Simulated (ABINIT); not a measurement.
TiS:

```
Ti S
1.0
     3.26717    0.00000    0.00000
    -1.63359    2.82945    0.00000
     0.00000    0.00000    3.21706
Ti S
1 1
Direct
  0.66667 0.33333 0.00000
  0.00000 0.00000 0.50000
```

The cell comes from a database or a generator and needn't be the stable form of this composition.

Base run:

| Item | Value |
| --- | --- |
| Program | ABINIT 10.8.3 (patched build) |
| Functional | BLYP |
| Potentials or basis | JTH PAW PBE v2.0 |
| Cutoff | 653 eV |
| k mesh | 9 × 9 × 8 |
| Occupations | fermi-dirac, width 0.05 eV |
| Spin | no spin polarisation |

Its results: band gap on the k mesh none (metal or under the smearing width); pressure 8.4 GPa.

Question: After a change of settings the same cell gave: band gap on the k mesh none (metal or under the smearing width); pressure 0.6 GPa. Which change was it?
A. functional from BLYP to AM05
B. functional from BLYP to PW91
C. functional from BLYP to PBEsol
D. functional from BLYP to revPBE

Answer: B.

PW91 binds more tightly than BLYP, so the same cell stands under less pressure.

Caveats: the PAW data sets were made with another functional, which shifts forces and pressure a little.

Runs at the PBE level aren't shown here.

Run times: 8 timed runs behind this (inputs of 2 atoms) needed 29 to 39 s of wall time each (median 36 s), on one thread of Arm Neoverse V1. Among them: BLYP single point, 36 s; AM05 single point, 36 s; PBEsol single point, 36 s; revPBE single point, 37 s; PW91 single point, 39 s. The times give a sense of scale, and aren't a controlled comparison. The hosts were shared, so the times are rough.
